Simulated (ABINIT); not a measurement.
A run of ABINIT 10.8.3 (patched build):

Contents of run.abi:

```
# Pseudopotentials
pp_dirpath "./"
pseudos "Au.upf, Mn.upf"

# Structure
acell 3.1501184 3.1501184 3.1501184 Angstrom
rprim
     1.0000000000     0.0000000000     0.0000000000
     0.0000000000     1.0000000000     0.0000000000
     0.0000000000     0.0000000000     1.0000000000
ntypat 2
znucl 79 25
natom 2
typat 1 2
xred
     0.0000000000     0.0000000000     0.0000000000
     0.5000000000     0.5000000000     0.5000000000
chkprim 0
chksymtnons 0
tolsym 1.0e-6

# Plane-wave basis
ecut 1306.146540 eV

# k points
kptopt 1
ngkpt 6 6 6
nshiftk 1
shiftk 0.0 0.0 0.0

# Exchange and correlation
ixc -116133

# Bands and occupations
nband 22
occopt 3
tsmear 0.05 eV

# Spin
nsppol 2
spinat
     0.0000000000     0.0000000000     0.0000000000
     0.0000000000     0.0000000000     4.0000000000

# SCF cycle
nstep 100
tolvrs 1.0e-10

# Output
iomode 3
prtwf 0
prtden 0
prteig 0
prtebands 0
```

Potentials or basis: PseudoDojo NC SR PBEsol v0.4.1 standard.

The run is started by

```sh
$ mpirun --bind-to none -np 4 abinit run.abi > log 2>&1
```

Hardware: 4 MPI ranks on Arm Neoverse V1 (shared host).

Problem. How long does it take, and how much memory?

Solution. Run time: 39 s on 4 MPI ranks on Arm Neoverse V1, with other jobs on the host, peak memory 0.36 GiB a rank. Counts: scf iterations 15, mpi ranks 4, k points 20, bands 22, plane waves 3380.
